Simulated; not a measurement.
Input and command of a calculation (plane waves; scalar-relativistic PAW potentials unless the input names others):

```yaml
crystal:
  lattice:
    - [-3.0261888817, 3.0261888817, 2.4416174502]
    - [3.0261888817, -3.0261888817, 2.4416174502]
    - [3.0261888817, 3.0261888817, -2.4416174502]
  atoms:
    - { symbol: Al, position: [0.1553165009, 0.6553165009, 0.8174423684] }
    - { symbol: Al, position: [0.6553165009, 0.8378741325, 0.5] }
    - { symbol: Al, position: [0.8446834991, 0.3446834991, 0.1825576316] }
    - { symbol: Al, position: [0.3446834991, 0.1621258675, 0.5] }
    - { symbol: Cu, position: [0.75, 0.7574350944, 0.0074350944] }
    - { symbol: Cu, position: [0.25, 0.2425649056, -0.0074350944] }
basis:
  ecutwfc: 420
kpoints:
  mp_grid: { grid: [12, 12, 12] }
hamiltonian:
  xc: pbe
scf:
  occupations: { method: gaussian, width: 0.15 }
  mixing_beta: 0.3
  max_iter: 100
output:
  forces: true
  eigenvalues: true
  stress: true
```

```bash
dft run input.yaml --threads 2 --pin off --max-ram 5120MiB --backend cpu --events-out ev --progress --plain --runs-dir out
```

Will this input run?

The program refuses it, because of a keyword of another program (scf.mixing_beta: not typed → 0.3). Without that key it is accepted.

Abridged log:
```
Error: YAML parse error: error: line 21 column 3: unknown field `mixing_beta`, expected one of max_iter, algorithm, n_extra_bands, self_checks, convergence, lower_state_search, omitted_lower_state_checks, lower_solution_reach, mixing, occupations, eigensolver, initial_density, exx
  --> <input>:21:3
   |
19 | scf:
20 |   occupations: { method: gaussian, width: 0.15 }
21 |   mixing_beta: 0.3
   |   ^ unknown field `mixing_beta`, expected one of max_iter, algorithm, n_extra_bands, self_checks, convergence, lower_state_search, omitted_lower_state_checks, lower_solution_reach, mixing, occupations, eigensolver, initial_density, exx
22 |   max_iter: 100
23 | output:
   |
```